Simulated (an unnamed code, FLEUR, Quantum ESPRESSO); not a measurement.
SrFeO3: 3 runs at one level of theory

```xyz
5
Lattice="3.8288 0.0000 0.0000 0.0000 3.8288 0.0000 0.0000 0.0000 3.8288" Properties=species:S:1:pos:R:3 pbc="T T T"
Sr    0.0000    0.0000    0.0000
Fe    1.9144    1.9144    1.9144
O     1.9144    1.9144    0.0000
O     1.9144    0.0000    1.9144
O     0.0000    1.9144    1.9144
```

The cell is a database's computed one, not the measured one.

Alike in all runs: task band structure; functional LDA; k mesh 7 × 7 × 7; occupations fermi-dirac, width 0.05 eV; collinear spin, ferromagnetic start; no spin-orbit coupling. LDA stands for any of its common fits. Pressure is positive in compression and, in plane waves, holds the error of the finite cutoff.

```tsv
program and potentials	plane-wave cutoff (eV)	notes	pressure (GPa)	net moment per atom (μB)
Quantum ESPRESSO, GBRV 1.5 LDA	762	-	?	?
FLEUR, all-electron, FLAPW	-	-	-	0.65
unnamed code, all-electron LAPW, scalar-relativistic	-	-	-12.69	0.65
```

Problem. Estimate from the other rows what the run with Quantum ESPRESSO, GBRV 1.5 LDA gave.

Solution. Pressure -12.20 GPa; net moment per atom 0.65 μB. The other rows, which needn't bracket it: pressure -12.69; net moment per atom 0.65.

The unnamed code was a development build. The version of Quantum ESPRESSO was 7.5.
